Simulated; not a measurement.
Input and command of a calculation (plane waves; scalar-relativistic PAW potentials unless the input names others):

```yaml
crystal:
  lattice:
    - [0.0, 1.47658357, 1.47658357]
    - [1.47658357, 0.0, 1.47658357]
    - [1.47658357, 1.47658357, 0.0]
  atoms:
    - { symbol: In, position: [0.0, 0.0, 0.0] }
    - { symbol: P, position: [0.5, 0.5, 0.5] }
basis:
  ecutwfc: 420
kpoints:
  mp_grid: { grid: [14, 14, 14] }
hamiltonian:
  xc: pbe
scf:
  occupations: { method: fermi_dirac, width: 0.15 }
  max_iter: 80
output:
  forces: true
  eigenvalues: true
  stress: true
```

```bash
dft run input.yaml --threads 1 --pin off --max-ram 3072MiB --backend cpu --events-out ev --progress --plain --runs-dir out
```

Abridged log:
```
Pseudopotentials: kind: paw
Pseudopotential: In, paw, valence charge 13, recommended cutoff 420 eV (normal)
Pseudopotential: P, paw, valence charge 5, recommended cutoff 420 eV (normal)
Functional definition: PBE
Crystal: 2 atoms, lattice volume = 6.439 Å³
Basis set: ecut = 420 eV, 137 PW (Γ), exchange–correlation on 30×30×30 points (8 copies of the dense FFT grid, shifted against one another)
Bands: 13, of which v1, the nominal top of the filled ones, is band 9 counted from 1 (8 counted from 0)
Symmetry: 48 space group operations
Space group: Fm-3m (ITA 225), of the structure as read, at distance tolerance 1.9e-5 Å
k-points: 104 of 2744
Initial density: superposition of atomic densities (neutral atoms: chi_scale 0, normalization atom), corrected by the library's trained network
Initial wavefunctions: pseudopotential atomic-orbital guess
Functional: x = pbe(κ = 0.804, μ = 0.21951497), c = pbe(β = 0.06672455)
SCF iter   1: F=—  HF=-6218.020555 eV  |F-HF|=—  |Δ(HF+E_count)|=         —  Δρ=1.55e0  dr2=7.06e1  ethr=1.77e-3  ⟨swp⟩=23.3  Hψ=24003  notcnv=0  defer=2
SCF iter   2: F=—  HF=-6188.642942 eV  |F-HF|=—  |Δ(HF+E_count)|=    2.94e1  Δρ=5.09e-1  dr2=6.19e0  ethr=1.77e-3  ⟨swp⟩=12.1  Hψ=11232  notcnv=0  defer=23
SCF iter   3: F=—  HF=-6184.633743 eV  |F-HF|=—  |Δ(HF+E_count)|=    4.01e0  Δρ=7.99e-2  dr2=1.28e-1  ethr=1.77e-3  ⟨swp⟩=8.1  Hψ=7406  notcnv=0  defer=12
SCF iter   4: F=—  HF=-6184.584713 eV  |F-HF|=—  |Δ(HF+E_count)|=   4.90e-2  Δρ=1.83e-2  dr2=3.38e-3  ethr=7.14e-4  ⟨swp⟩=4.4  Hψ=4571  notcnv=0  defer=1
SCF iter   5: F=—  HF=-6184.587630 eV  |F-HF|=—  |Δ(HF+E_count)|=   2.92e-3  Δρ=2.24e-3  dr2=8.82e-5  ethr=1.88e-5  ⟨swp⟩=6.1  Hψ=4908  notcnv=0
SCF iter   6: F=—  HF=-6184.587838 eV  |F-HF|=—  |Δ(HF+E_count)|=   2.07e-4  Δρ=3.65e-4  dr2=4.46e-6  ethr=4.90e-7  ⟨swp⟩=6.3  Hψ=5092  notcnv=0
SCF iter   7: F=—  HF=-6184.587841 eV  |F-HF|=—  |Δ(HF+E_count)|=   3.68e-6  Δρ=7.52e-5  dr2=1.58e-7  ethr=2.48e-8  ⟨swp⟩=5.5  Hψ=4272  notcnv=0
SCF iter   8: F=-6184.587841 eV  HF=-6184.587841 eV  |F-HF|=1.68e-9  |Δ(HF+E_count)|=   2.17e-7  Δρ=6.97e-6  dr2=1.42e-9  ethr=5.56e-10  ⟨swp⟩=38.3  Hψ=26812  notcnv=0
SCF 1 converged in 8 iterations: F = -6184.587841 eV  dr2 = 1.42e-9
SCF converged after 8 iterations
Free energy (F): -6184.587841 eV
Harris-Foulkes:  -6184.587841 eV  (|F-HF|=1.68e-9)
Internal energy: -6184.534272 eV  (E = F + TS)
E sigma→0 (E₀):  -6184.561056 eV
Entropy (-TS):   -0.053569 eV (-26.785 meV/atom)
Fermi energy:    76.839885 eV
--- Forces (eV/Å), atoms counted from 1 ---
  atom   1  In     0.00000000     0.00000000     0.00000000
  atom   2  P      0.00000000     0.00000000     0.00000000
--- Stress (GPa, compression-positive) ---
     7382.317813       0.000000       0.000000
        0.000000    7382.317813       0.000000
        0.000000       0.000000    7382.317813
  P = ⅓ Tr σ = 7382.3178 GPa (73823.178 kbar)
```

Q: The run was meant for a cell not far from equilibrium. What is wrong with this input?

A: The fault is a lattice far too small (lattice vectors times 0.529). Setting it back cures it. The run converged all the same, with an energy at zero smearing 84.5 eV/atom above the reference's, pressure 7382.32 GPa, largest force 0.000 eV/Å, no gap on the mesh, so convergence alone doesn't show that an input is right. A reference run of the cell with lattice vectors 0.0000 2.7903 2.7903; 2.7903 0.0000 2.7903; 2.7903 2.7903 0.0000 Å and the atoms in their places converged with pressure -1.37 GPa, largest force 0.000 eV/Å, no gap on the mesh.

The run took 2.2 s on 1 thread of Intel(R) Xeon(R) Platinum 8488C (Sapphire Rapids), with other jobs on the host, peak memory 0.33 GiB.